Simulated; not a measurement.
Write the native input for the program that does the following.

```
Task                : relaxation of cell and atoms
Functional          : RPBE
Potentials or basis : built-in PAW
Cutoff              : 420 eV (not typed: the program's choice for these potentials)
k mesh              : 6 × 6 × 5
Occupations         : fermi-dirac, width 0.05 eV
Spin                : no spin polarisation
```

Crystal: SiO2.

```xyz
9
Lattice="4.9150 0.0000 0.0000 -2.4575 4.2565 0.0000 0.0000 0.0000 5.4313" Properties=species:S:1:pos:R:3 pbc="T T T"
Si    2.3047    0.0000    1.8104
Si   -1.1523    1.9959    3.6209
Si    1.3051    2.2606    0.0000
O     2.7648    2.4969    4.7892
O     3.2374    0.6137    2.9788
O     1.3702    1.1459    1.1683
O    -1.0873    3.1105    2.4525
O     0.7800    3.6428    0.6421
O     0.3073    1.7596    4.2630
```

The cell comes from a database or a generator and needn't be the stable form of this composition.

The input as run:

input.yaml

```yaml
crystal:
  lattice:
    - [4.9149661767, 0.0, 0.0]
    - [-2.4574830884, 4.2564855678, 0.0]
    - [0.0, 0.0, 5.43130114]
  atoms:
    - { symbol: Si, position: [0.46891141, 0.0, 0.3333333333] }
    - { symbol: Si, position: [0.0, 0.46891141, 0.6666666667] }
    - { symbol: Si, position: [0.53108859, 0.53108859, 0.0] }
    - { symbol: O, position: [0.85582882, 0.58660571, 0.8817756867] }
    - { symbol: O, position: [0.73077689, 0.14417118, 0.5484423533] }
    - { symbol: O, position: [0.41339429, 0.26922311, 0.21510902] }
    - { symbol: O, position: [0.14417118, 0.73077689, 0.4515576467] }
    - { symbol: O, position: [0.58660571, 0.85582882, 0.1182243133] }
    - { symbol: O, position: [0.26922311, 0.41339429, 0.78489098] }
hamiltonian:
  xc: rpbe
  pseudopotentials: { kind: paw }
kpoints:
  mp_grid: { grid: [6, 6, 5] }
scf:
  occupations: { method: fermi_dirac, width: 0.05 }
output:
  forces: true
  stress: true
  eigenvalues: true
relax:
  f_tol: 0.01
  max_steps: 40
  cell: { stress_tol: 0.05 }
```

Potentials or basis: built-in PAW.

The run is started by

```bash
$ dft run input.yaml --threads 4 --pin off --max-ram 11264MiB --backend cpu --events-out ev --progress --plain --runs-dir out
```

Results of the run:

The relaxed volume is 13.96 Å³/atom, the relaxed cell is a = 5.098 Å, b = 5.098 Å, c = 5.582 Å, α = 90.00°, β = 90.00°, γ = 120.00° and the space group after relaxing (to 0.05 Å) is P3_121 (No. 152). The energy gained by relaxing is 22.4 meV/atom and the ionic steps are 10. The pressure after relaxing is 0.0 GPa, the largest force after relaxing is 0.011 eV/Å and the band gap on the k mesh is 5.71 eV, indirect (least direct gap 6.03 eV).

Caveat: odd divisions of the mesh miss points on the zone boundary, where band edges often lie, so the gap on the mesh can be too wide; the plane-wave basis is chosen anew once the cell has moved, so the energies of steps on either side of that aren't comparable; the pressure holds a Pulay correction of +0.5 GPa for the finite cutoff; the PAW data sets come from PBE, with cores solved anew for the run's functional, which leaves a small shift of forces and pressure.

Run time: 16 s on 4 threads of Intel(R) Xeon(R) 6975P-C (Granite Rapids), on a shared host, peak memory 0.5 GiB.
